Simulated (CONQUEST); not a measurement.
Runs of CONQUEST 1.3 on SnS. It takes space group Pnma (No. 62, orthorhombic). Conventional cell: a = 11.200 Å, b = 3.987 Å, c = 4.334 Å, α = 90.00°, β = 90.00°, γ = 90.00°. Around Sn (site symmetry m) lie 3 S at 2.63 to 2.67 Å. Around S (site symmetry m) lie 3 Sn at 2.63 to 2.67 Å. 

| task | level | potentials or basis | k mesh | gap on the mesh (eV) | pressure (GPa) | largest force (eV/Å) |
| --- | --- | --- | --- | --- | --- | --- |
| single point | PBE | PseudoDojo NC PBE, SZP, grid cutoff 120 Ha | 7 × 6 × 3 | 0.95 | 4.9 | 0.61 |
| single point | PBE | PseudoDojo NC PBE, SZP, grid cutoff 120 Ha | 8 × 8 × 3 | 0.97 | 4.9 | 0.61 |
| single point | PBE | PseudoDojo NC PBE, SZP, grid cutoff 120 Ha | 6 × 5 × 2 | 0.93 | (a) | 0.60 |
| single point | PBE | PseudoDojo NC PBE, SZP, grid cutoff 120 Ha | 5 × 5 × 2 | 0.93 | 4.9 | 0.60 |

Alike in all rows: no spin polarisation; cell as given; smearing fermi-dirac 0.05 eV.

Question: Fill in the values left out.

Answer: (a) 5.0.

Caveats: the atomic basis is small; spin-orbit coupling is left out, which moves the levels of the heavy elements; an odd mesh through Γ misses points on the zone boundary, where band edges often lie; the basis of atomic orbitals isn't converged, which shifts pressures, moduli and gaps.

A k mesh can miss the band edges, and the runs leave out spin-orbit coupling on Sn.

Timing: 4 timed runs behind this (PBE single point) took 31 to 45 s of wall time each, on one thread of Intel Xeon 6975P-C (Granite Rapids). Launch command: `Conquest`. The hosts were shared with other jobs.
